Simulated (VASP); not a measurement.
The system is Li4H4Rh.

```xyz
9
Lattice="-3.1690 3.1690 2.0565 3.1690 -3.1690 2.0565 3.1690 3.1690 -2.0565" Properties=species:S:1:pos:R:3 pbc="T T T"
Rh    0.0000    0.0000    0.0000
Li    1.3373    2.5035    0.0000
Li    3.8345    1.3373    0.0000
Li    1.8317    0.6655    2.0565
Li   -0.6655    1.8317    2.0565
H     1.8507    0.4183    0.0000
H     2.7507   -1.3183    2.0565
H     1.3183    2.7507    2.0565
H     0.4183    4.4873    0.0000
```

| Property | Result |
| --- | --- |
| Program | VASP 6.6.1 |
| Task | single point |
| Functional | PBE |
| Potentials or basis | VASP PAW PBE potentials, release 64 (Rh_pv, Li_sv, H) |
| Cutoff | 520 eV |
| k mesh | 8 × 8 × 8 |
| Occupations | fermi-dirac, width 0.05 eV |
| Spin | no spin polarisation |

On this cell: largest force 1.038 eV/Å; band gap on the k mesh none (metal or under the smearing width).

The same run follows on a disturbed copy (atoms moved at random, drawn with an rms of 0.05 Å):

```
CELL_PARAMETERS angstrom
-3.16900 3.16900 2.05650
3.16900 -3.16900 2.05650
3.16900 3.16900 -2.05650
ATOMIC_POSITIONS crystal
Rh 0.99416 0.99768 0.99216
Li 0.40577 0.22230 0.60466
Li 0.22338 0.62452 0.82265
Li 0.60782 0.79267 0.39245
Li 0.79154 0.39939 0.19364
H 0.07069 0.29988 0.35451
H 0.29109 0.92821 0.22582
H 0.92655 0.69958 0.64551
H 0.70970 0.06602 0.77359
```

Question: What changes?

Answer: The energy (extrapolated to zero smearing) moves by +2.6 meV/atom; largest force 1.086 eV/Å; band gap on the k mesh none (metal or under the smearing width).

Forces on the atoms (eV/Å):
```
Rh   0.135  0.242  0.046
Li   0.168 -0.075 -0.122
Li  -0.027  0.180 -0.111
Li  -0.103  0.033  0.012
Li  -0.103 -0.204  0.053
H   -1.084 -0.022 -0.044
H    0.089 -1.070  0.037
H    0.968 -0.078  0.105
H   -0.043  0.994  0.024
```

Caveats: forces of over 1 eV/Å show positions far from the minimum, so gaps and moduli don't describe the material at rest (some runs).

Time and hardware: of two timed runs behind this (PBE single point; inputs of 9 atoms), the shorter took 1.7 min of wall time and the longer 6.5 min, on one MPI rank of Intel Xeon 6975P-C (Granite Rapids). Launch command: `mpirun -np 1 vasp_std > vasp.out`. The hosts were shared, so the times are rough.
